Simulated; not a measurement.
# BAsO$_{4}$: short molecular dynamics at 200 K

Level of theory: DFT PBEsol, scalar-relativistic, plane waves, PAW. The runs took a 420 eV cutoff, a shifted (0.5, 0.5, 0.5 steps) 2×2×2 mesh and Fermi–Dirac smearing (0.02 eV). The mesh is coarse. No spin polarisation.

18 atoms, starting at 1.00 times the perfect crystal's volume (space group I-4, the cell as given, not relaxed at this level); Langevin thermostat and barostat at 200 K (friction 0.005 fs⁻¹), target pressure 0 GPa; 74 steps of 3 fs. The run is short and not equilibrated. The steps keep the starting cell's plane waves. The time step is on the long side.

First frame:

```xyz
18
Lattice="4.4580 0.0000 0.0000 0.0000 0.0000 -6.7960 -2.2290 6.6870 3.3980" Properties=species:S:1:pos:R:3 pbc="T T T"
B     0.0000    2.2290   -5.0970
B     2.2290    4.4580   -1.6990
B     2.2290    0.0000   -1.6990
As    0.0000    0.0000    0.0000
As    2.2290    2.2290   -3.3980
As    0.0000    4.4580    0.0000
O     0.7133    1.1591   -5.8446
O     2.9423    3.3881   -2.4466
O     0.7133    5.6171    0.9514
O     3.3881    1.5157   -4.3494
O     1.1591    3.7447   -0.9514
O    -1.0699    5.9737    2.4466
O     1.5157    1.0699   -2.4466
O    -0.7133    3.2989    0.9514
O     1.5157    5.5279   -2.4466
O     3.2989    0.7133   -0.9514
O     1.0699    2.9423   -4.3494
O    -1.1591    5.1713   -0.9514
```

```
Mean temperature over the second half                                                                                                                                                                                                                      : 252 K
Mean pressure over the second half (kinetic part included)                                                                                                                                                                                                 : 0.3 GPa
Mean potential energy above the perfect crystal (as given, at volume ratio 1; besides heat the difference comes from the crystal's own forces of up to 1.74 eV/Å and pressure of 5.8 GPa; its own run had another smearing, without effect beside its gap) : -4 meV/atom
Mean volume over the second half                                                                                                                                                                                                                           : 11.72 Å³/atom
Mean-square drift of As from first to last step (mean shift of all atoms removed)                                                                                                                                                                          : 0.01 Å²
Mean-square drift of B from first to last step (mean shift of all atoms removed)                                                                                                                                                                           : 0.02 Å²
Mean-square drift of O from first to last step (mean shift of all atoms removed)                                                                                                                                                                           : 0.04 Å²
```

Pair distribution functions g(r), second half of the run, up to half the cell's height:

```tsv
r (Å)	As-O	B-O
1.25	0.0	0.0
1.35	0.0	0.3
1.45	0.0	19.9
1.55	0.0	5.6
1.65	11.2	0.0
1.75	8.3	0.0
1.85	0.0	0.0
1.95	0.0	0.0
2.05	0.0	0.0
```

Along the run (potential energy from its first value; pressure with the kinetic part):

```tsv
t (fs)	T (K)	ΔE_pot (meV/atom)	P (GPa)
0.0	189	0.0	6.0
9.0	274	-11.0	3.5
18.0	235	-7.2	-0.8
27.0	280	-11.0	-3.6
36.0	210	0.9	-2.6
45.0	224	0.1	0.9
54.0	184	8.4	4.7
63.0	310	-12.4	5.6
72.0	285	-10.3	3.0
81.0	262	-8.6	-1.8
90.0	150	9.6	-4.2
99.0	251	-1.9	-3.4
108.0	311	-9.4	0.8
117.0	294	-11.6	3.8
126.0	220	0.1	4.4
135.0	167	4.6	2.4
144.0	210	-0.3	-1.1
153.0	291	-8.7	-4.3
162.0	275	-3.4	-4.5
171.0	253	0.3	-1.9
180.0	249	0.1	1.6
189.0	298	-7.0	3.7
198.0	295	-6.3	3.6
207.0	280	-7.4	0.6
216.0	235	-3.8	-3.3
```

Wall times with 18 atoms in the input: PBEsol single point, 2.4 s; PBEsol dynamics run, 2.6 min. They ran on 4 threads (processor not recorded). Launch command: `dft run input.yaml --threads 4 --pin off --max-ram 5120MiB --backend cpu --events-out ev --progress --plain --runs-dir out`. The times give a sense of scale, and aren't a controlled comparison. The program was a development build.
